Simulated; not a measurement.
Crystal: Hf3Ge.

```xyz
4
Lattice="-2.0940 2.0940 4.6381 2.0940 -2.0940 4.6381 2.0940 2.0940 -4.6381" Properties=species:S:1:pos:R:3 pbc="T T T"
Hf    0.0000    0.0000    4.6381
Hf    2.0940    0.0000    2.3190
Hf    0.0000    2.0940    2.3190
Ge    0.0000    0.0000    0.0000
```

The cell comes from a database or a generator and needn't be the stable form of this composition.

```yaml
Program: an electronic-structure code
Task: single point
Functional: PBEsol
Potentials_or_basis: all-electron LAPW, scalar-relativistic
Cutoff: 246 eV (chosen from the basis error)
Basis_error_allowed: 0.001 eV/atom
k_mesh: 9 × 9 × 9
Occupations: fermi-dirac, width 0.05 eV
Spin: no spin polarisation
```

On this cell: pressure -4.6 GPa; largest force under 0.003 eV/Å; band gap on the k mesh none (metal or under the smearing width).

The same run follows on a disturbed copy (atoms moved at random, drawn with an rms of 0.05 Å):

```
Hf Ge
1.0
    -2.09397    2.09397    4.63807
     2.09397   -2.09397    4.63807
     2.09397    2.09397   -4.63807
Hf Ge
3 1
Direct
  0.50692 0.49406 0.99787
  0.25118 0.75250 0.50371
  0.73978 0.23912 0.48420
  0.98644 0.98935 0.99853
```

Question: What does the disturbed cell give?

Answer: The energy (extrapolated to zero smearing) moves by +10.9 meV/atom; pressure -4.4 GPa; largest force 0.556 eV/Å; band gap on the k mesh none (metal or under the smearing width).

Forces in eV/Å, atoms in the order of the input:
```
Hf   0.218 -0.275 -0.265
Hf  -0.443 -0.252 -0.107
Hf   0.388  0.398  0.031
Ge  -0.163  0.130  0.341
```

Stress tensor (GPa, compression positive):
```
-4.27  0.04  0.22
 0.04 -4.75 -0.20
 0.22 -0.20 -4.10
```

The runs don't all hold the same shells in valence.

Of two timed runs behind this (PBEsol single point; inputs of 4 atoms), the shorter took 70 s of wall time and the longer 15 min, on 2 threads of Arm Neoverse V2. Launch command: `dft run input.yaml --threads 2 --pin off --max-ram 8192MiB --backend cpu --events-out ev --progress --plain --runs-dir out`. The hosts were shared with other jobs. The program was a development build.
